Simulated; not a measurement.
Ideal shear of a crystal plane in ZrSe$_{3}$

Computed with DFT PBE+D3(BJ), scalar-relativistic, plane waves, PAW. Settings: plane waves to 420 eV, k-mesh 7×10×4 (Γ-centred), Gaussian smearing 0.15 eV. No spin polarisation. Energies are free energies at this smearing, counted from the undisturbed cell; pressure is positive in compression.

Reference structure (relaxed at this level; it needn't be the usual structure):

```
Zr Se
1.0
    -5.34547    0.00000   -0.01275
     0.00000   -3.71839    0.00000
    -1.19671    0.00000    9.26306
Zr Se
2 6
Direct
  0.28519 0.75000 0.33900
  0.71481 0.25000 0.66100
  0.10721 0.25000 0.16011
  0.89279 0.75000 0.83989
  0.55305 0.25000 0.17051
  0.44695 0.75000 0.82949
  0.23693 0.25000 0.55617
  0.76307 0.75000 0.44383
```

The cut lies on the cell's a–b face, a (0 0 1) plane (indices in the standard cell, whose axes needn't be the Cartesian ones shown) of area 19.88 Å², between layers 2.97 Å apart. Vector c is tilted by f times 1·a − 1·b (length 6.512 Å) with the atoms' Cartesian places fixed: one unrelaxed fault a cell. The traction is dγ/du, the slope of γ against the slip u in Å.

| f | γ (mJ/m²) | traction (GPa) |
| --- | --- | --- |
| 0.0000 | 0 | 0.0 |
| 0.1000 | 35 | 1.1 |
| 0.2000 | 131 | 1.7 |
| 0.3000 | 232 | 1.3 |
| 0.4000 | 275 | 0.0 |
| 0.5000 | 254 | -0.4 |
| 0.6000 | 239 | -0.2 |
| 0.7000 | 211 | -0.8 |
| 0.8000 | 129 | -1.6 |
| 0.9000 | 36 | -1.1 |

**Question.** Read off the first barrier and the stress needed to climb it, and compare with Frenkel's sinusoid.

**Answer.** The first sampled maximum lies at f = 0.400, a slip of 2.60 Å, with γ ≈ 275 mJ/m², which stands in for the unstable fault energy γ_us, and the steepest sampled slope before it is 1.7 GPa. A sinusoid γ = γ_us sin²(πu/λ) with its maximum there has λ = 5.21 Å and a largest slope πγ_us/λ = 1.7 GPa (1 mJ/m² per Å = 0.01 GPa). The stand-in is too high: the stress and forces give a traction of 1.8 GPa across the line at this point, so it is no saddle, and slip that bends off the line crosses lower.

**Question.** Is there a metastable fault on this line?

**Answer.** Apart from points where γ returns to about zero, no local minimum shows among the samples, so at this sampling the line offers no fault for a dislocation to split on; a fault can still lie off the line.

The cut is rigid; relaxing the faces lowers these energies and usually the stresses.

The gap closes along the scan, which can put kinks into the curve.

Cost: 10 runs of about 12 core-minutes in all, on AMD EPYC 7B13 (Zen 3) (shared hosts).